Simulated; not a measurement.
## Compressing Cr2B: a fit and a missing row

Cr2B, I4/mcm, a = 5.135 Å, c = 4.275 Å. The structure is a COD entry; whether it is the stable form wasn't checked. The program: PBE, PAW, 420 eV, Γ-centred 10×10×10 mesh on 6 atoms, Gaussian smearing 0.10 eV; no spin polarisation. Shape and atoms are relaxed at each volume; pressure is positive in compression.

| V (Å³/atom) | P (GPa) |
| --- | --- |
| 8.265 | 48.67 |
| 8.547 | 33.52 |
| 8.829 | ? |
| 9.111 | 9.48 |
| 9.392 | -0.02 |
| 9.674 | -8.14 |
| 9.956 | -15.08 |
| 10.332 | -22.78 |

Q: Take V0 = 9.392 Å³/atom, count pressures from its P0 = -0.02 GPa, fit the third-order Birch–Murnaghan form to the other rows, and predict the missing pressure.

A: With the Eulerian strain f = ½[(V0/V)^(2/3) − 1] and y = (P − P0)/[3f(1 + 2f)^(5/2)], the form is the line y = B0 + 1.5 B0 (B0′ − 4) f. Rows (f, y): 0.04448, 294.9; 0.03243, 294.6; 0.01023, 294.3; -0.00976, 291.3; -0.01907, 290.1; -0.03081, 288.7. Means f = 0.004583, y = 292.32; Σ(Δf)² = 0.004417, ΣΔfΔy = 0.3729; the slope is their ratio. y = 291.9 + 84.42 f GPa, so B0 = 291.9 GPa and B0′ = 4 + 2 × (84.42)/(3 × 291.9) = 4.19. At V = 8.829, f = 0.02104, y = 293.68 and P = 20.53 GPa. The run gave 20.57 GPa, so the fit is 0.04 GPa too low, within the rms miss on the fitted rows (0.06 GPa).

Spin polarisation was left out, and a magnetic state may lie lower.

Cost: 8 runs of about 8.2 core-minutes in all, on Arm Neoverse V1 (shared hosts).